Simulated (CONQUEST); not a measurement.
Write the native input for CONQUEST 1.3 that does the following.

* Task: single point
* Functional: PBE
* Potentials or basis: PseudoDojo NC PBE, SZ, grid cutoff 150 Ha
* k mesh: 8 × 8 × 6
* Occupations: fermi-dirac, width 0.05 eV
* Spin: no spin polarisation
* Solver: diagonalisation
* SCF tolerance: 1e-06

Crystal: GaN.

```
CELL_PARAMETERS angstrom
3.18693 0.00000 0.00000
0.00000 3.18693 0.00000
0.00000 0.00000 4.50700
ATOMIC_POSITIONS crystal
Ga 0.00000 0.00000 0.00000
Ga 0.50000 0.50000 0.50000
N 0.00000 0.50000 0.75000
N 0.50000 0.00000 0.25000
```

The cell is a database's computed one.

The input as run:

Conquest_input

```
IO.Title GaN
IO.Coordinates coords.dat
IO.FractionalAtomicCoords T
IO.Iprint 2
IO.Iprint_init 1
General.NumberOfSpecies 2
General.PseudopotentialType hamann
AtomMove.TypeOfRun static
AtomMove.FullStress T
Grid.GridCutoff 150
DM.SolutionMethod diagon
Diag.MPMesh T
Diag.GammaCentred T
Diag.MPMeshX 8
Diag.MPMeshY 8
Diag.MPMeshZ 6
Diag.kT 0.00183747
minE.SCTolerance 1e-6
SC.MaxIters 100
IO.AtomChargeOutput T
%block ChemicalSpeciesLabel
1 69.720 Ga
2 14.010 N
%endblock
```

coords.dat

```
    6.0224269986     0.0000000000     0.0000000000
    0.0000000000     6.0224269986     0.0000000000
    0.0000000000     0.0000000000     8.5169979397
4
  0.0000000000   0.0000000000   0.0000000000 1 T T T
  0.5000000000   0.5000000000   0.5000000000 1 T T T
  0.0000000000   0.5000000000   0.7500000000 2 T T T
  0.5000000000   0.0000000000   0.2500000000 2 T T T
```

Potentials or basis: PseudoDojo NC PBE, SZ, grid cutoff 150 Ha.

The run is started by

```console
$ OMP_NUM_THREADS=1 Conquest
```

Results of the run:

```yaml
Pressure: 15.6 GPa
Band_gap_on_the_k_mesh: 1.86 eV
Mulliken_charges: Ga +0.88; N -0.88 e
```

Caveat: the atomic basis is small; Mulliken charges move with the basis; so large a pressure means that the cell lies far from this level's equilibrium, or that cutoff or potentials fall short; the basis of atomic orbitals isn't converged, which shifts pressures, moduli and gaps; the run breaks the cell's symmetry a little.

Run time: 50 s on 1 thread of Intel(R) Xeon(R) Platinum 8259CL CPU @ 2.50GHz (Skylake/Cascade Lake) (shared host), peak memory 0.4 GiB.
